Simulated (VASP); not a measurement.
A run of VASP 6.6.1 is set up as follows.

INCAR

```
PREC = Accurate
ENCUT = 520
EDIFF = 1E-7
ISMEAR = -1
SIGMA = 0.05
LREAL = False
LASPH = True
NELM = 80
ALGO = Normal
ISIF = 2
LWAVE = False
LCHARG = True
GGA = PE
LELF = True
LVHAR = True
NBANDS = 25
```

KPOINTS

```
Automatic mesh
0
Gamma
  8 8 5
```

POSCAR

```
TiAs
1.0
    3.6801875022      0.0000000000      0.0000000000
   -1.8400937511      3.1871358676      0.0000000000
    0.0000000000      0.0000000000      6.0236670400
As Ti
2 2
Direct
    0.3456540000      0.6695430000      0.2464600000
    0.6804810000      0.3479180000      0.7531990000
   -0.0087400000     -0.0069200000     -0.0024760000
    0.0037780000      0.0067430000      0.4826350000
```

Potentials or basis: VASP PAW PBE potentials, release 64 (As, Ti_sv).

Launch:

```bash
$ cat potpaw_PBE.64/As/POTCAR potpaw_PBE.64/Ti_sv/POTCAR > POTCAR
$ mpirun -np 1 vasp_std > vasp.out
```

Problem. Estimate the pressure.

Solution. 1.9 GPa.

Problem. Estimate the largest force.

Solution. 0.994 eV/Å.

Stress tensor (GPa, compression positive):
```
0.80 0.49 0.06
0.49 1.94 0.15
0.06 0.15 2.96
```

Run time: the PBE single point behind this (4 atoms in its input) took 4.1 min on one MPI rank of Intel Xeon Platinum 8488C (Sapphire Rapids). The host was shared, so the time is rough.
